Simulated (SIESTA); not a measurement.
In2SbAs:

```
Sb In As
1.0
     2.26983    1.31049    7.40137
    -2.26983    1.31049    7.40137
     0.00000   -2.62098    7.40137
Sb In As
1 2 1
Direct
  0.62469 0.62469 0.62469
  0.49513 0.49513 0.49513
  0.00491 0.00491 0.00491
  0.12526 0.12526 0.12526
```

The cell comes from a database or a generator and needn't be the stable form of this composition.

```yaml
Program: SIESTA 5.4.2
Task: single point
Functional: PBEsol
Potentials_or_basis: PseudoDojo 0.4 standard (PBEsol files)
Basis: DZP (energy shift 0.003 Ry; two zetas on semicore shells)
Grid_cutoff: 500 Ry
Energy_shift: 0.003 Ry
k_mesh: 7 × 7 × 7
Occupations: fermi-dirac, width 0.05 eV
Spin: no spin polarisation
```

On this cell: pressure -2.0 GPa; largest force 0.052 eV/Å; band gap on the k mesh none (metal or under the smearing width).

The same run follows on a disturbed copy (atoms moved at random, drawn with an rms of 0.05 Å):

```
CELL_PARAMETERS angstrom
2.26983 1.31049 7.40137
-2.26983 1.31049 7.40137
0.00000 -2.62098 7.40137
ATOMIC_POSITIONS crystal
Sb 0.63387 0.62413 0.61144
In 0.49710 0.49458 0.49111
In 0.00015 0.99441 0.01803
As 0.12238 0.12699 0.12438
```

**Question.** What does the disturbed cell give?

**Answer.** The energy (extrapolated to zero smearing) moves by +9.1 meV/atom; pressure -1.9 GPa; largest force 0.717 eV/Å; band gap on the k mesh 0.10 eV, direct.

Forces in eV/Å, atoms in the order of the input:
```
Sb  -0.053 -0.713  0.060
In  -0.085 -0.040 -0.010
In   0.037  0.697 -0.035
As   0.100  0.056 -0.014
```

Stress tensor (GPa, compression positive):
```
-2.77  0.01 -0.01
 0.01 -1.28  0.60
-0.01  0.60 -1.78
```

Caveats: the basis of atomic orbitals isn't converged, which shifts pressures, moduli and gaps; spin-orbit coupling is left out, which moves the levels of the heavy elements (some runs); an odd mesh through Γ misses points on the zone boundary, where band edges often lie (some runs).

Cost: two timed runs behind this (PBEsol single point; inputs of 4 atoms) took 4.6 min of wall time each, on one thread of Arm Neoverse V1. Launch command of the longer: `siesta In2SbAs.fdf > In2SbAs.out 2>&1`. The hosts were shared, so the times are rough.
